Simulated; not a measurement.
The system is SiO2.

```
Si O
1.0
    -2.47729    2.47729    3.65567
     2.47729   -2.47729    3.65567
     2.47729    2.47729   -3.65567
Si O
2 4
Direct
  0.75000 0.25000 0.50000
  0.00000 0.00000 0.00000
  0.87500 0.02821 0.65321
  0.77821 0.12500 0.15321
  0.97179 0.62500 0.84679
  0.37500 0.22179 0.34679
```

The cell comes from a database or a generator and needn't be the stable form of this composition.

Base run:

```yaml
Program: an electronic-structure code
Functional: PBE
Potentials_or_basis: JTH PAW
Cutoff: "1380 eV (not typed: the program's choice for these potentials)"
k_mesh: 8 × 8 × 8
Occupations: fermi-dirac, width 0.05 eV
Spin: no spin polarisation
```

Its results: band gap on the k mesh 5.92 eV, direct; pressure 2.9 GPa; largest force 0.135 eV/Å.

Task: The run is repeated on the same cell with these changes: potentials or basis from JTH PAW to PseudoDojo stringent (PBE files); cutoff from 1380 eV (not typed: the program's choice for these potentials) to 1252 eV. What comes out?

Result: Band gap on the k mesh 5.95 eV, direct; pressure 4.2 GPa; largest force 0.247 eV/Å.

Timing: of two timed runs behind this (PBE band structure; inputs of 6 atoms), the shorter took 73 s of wall time and the longer 1.9 min, on 2 threads of Arm Neoverse V2. The hosts were shared, so the times are rough. The program was a development build.
